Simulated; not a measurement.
This run on ThB2Ir3 needs a look.

The input input.yaml:

```yaml
crystal:
  lattice:
    - [5.449, 0.0, 0.0]
    - [-2.7245, 4.7189724252, 0.0]
    - [0.0, 0.0, 3.23]
  atoms:
    - { symbol: Th, position: [0.0, 0.0, 0.0] }
    - { symbol: Ir, position: [0.0, 0.5, 0.5] }
    - { symbol: Ir, position: [0.5, 0.5, 0.5] }
    - { symbol: Ir, position: [0.5, 0.0, 0.5] }
    - { symbol: B, position: [0.6666666667, 0.3333333333, 0.0] }
    - { symbol: B, position: [0.3333333333, 0.6666666667, 0.0] }
hamiltonian:
  xc: lda
  pseudopotentials: { kind: nc_fr, xc_functional: pbe }
magnetization:
  noncollinear: true
  spin_orbit: true
kpoints:
  mp_grid: { grid: [6, 6, 8] }
scf:
  occupations: { method: methfessel_paxton, width: 0.15 }
  max_iter: 80
output:
  forces: true
  stress: true
  eigenvalues: true
  xc_energy_on_converged_density: [pbe, pbesol, rpbe, revpbe, blyp]
basis:
  ecutwfc: "40 Ry/bohr"
```

Potentials or basis: NC.

The run is started by

```console
$ dft run input.yaml --threads 2 --pin off --max-ram 5120MiB --backend cpu --events-out ev --progress --plain --runs-dir out
```

Output:

```text
Error: YAML parse error: error: line 30 column 12: unknown unit factor `Ry/bohr`
  --> <input>:30:12
   |
28 |   xc_energy_on_converged_density: [pbe, pbesol, rpbe, revpbe, blyp]
29 | basis:
30 |   ecutwfc: "40 Ry/bohr"
   |            ^ unknown unit factor `Ry/bohr`
```

Task: How did it end, and where is the flaw?

Result: The program refused the input. The input holds a flaw that was put in on purpose: a cutoff in the wrong unit (basis.ecutwfc = 40 Ry/bohr).

Cost: the run behind this (6 atoms in its input) lasted 0.03 s of wall time on 2 threads of Arm Neoverse V1. The host was shared with other jobs. The program was a development build.
